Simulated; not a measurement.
A run of the program is set up as follows.

File input.yaml:

```yaml
crystal:
  lattice:
    - [3.2478306547, 0.0, 0.0]
    - [-1.6239153274, 2.8127038542, 0.0]
    - [0.0, 0.0, 22.77338267]
  atoms:
    - { symbol: W, position: [0.3333333333, 0.6666666667, 0.4513228] }
    - { symbol: W, position: [0.0, 0.0, 0.15054715] }
    - { symbol: Se, position: [0.0, 0.0, 0.37720394] }
    - { symbol: Se, position: [0.0, 0.0, 0.52538137] }
    - { symbol: S, position: [0.3333333333, 0.6666666667, 0.21810246] }
    - { symbol: S, position: [0.3333333333, 0.6666666667, 0.08304627] }
kpoints:
  mp_grid: { grid: [9, 9, 2] }
scf:
  occupations: { method: fermi_dirac, width: 0.05 }
hamiltonian:
  xc: pbesol
  pseudopotentials: { kind: all_electron, lapw: { basis_error: 0.001 } }
output:
  forces: true
  stress: true
  eigenvalues: true
  populations: true
```

Potentials or basis: all-electron LAPW, scalar-relativistic.

Launch:

```sh
$ dft run input.yaml --threads 4 --pin off --max-ram 12288MiB --backend cpu --events-out ev --progress --plain --runs-dir out
```

Q: What does it give for the band gap on the k mesh?

A: 0.79 eV, direct.

Q: What does it give for the largest force?

A: 0.121 eV/Å.

Forces in eV/Å, atoms in the order of the input:
```
W    0.000  0.000 -0.013
W    0.000  0.000  0.011
Se   0.000  0.000  0.073
Se   0.000  0.000 -0.091
S    0.000  0.000 -0.100
S    0.000  0.000  0.121
```

Caveat: spin-orbit coupling is left out, which moves the levels of the heavy elements.

The PBEsol single point behind this (6 atoms in its input) took 2.3 min on 4 threads of Arm Neoverse V1, with a peak memory of 1.5 GiB. The host was shared with other jobs. The program was a development build.
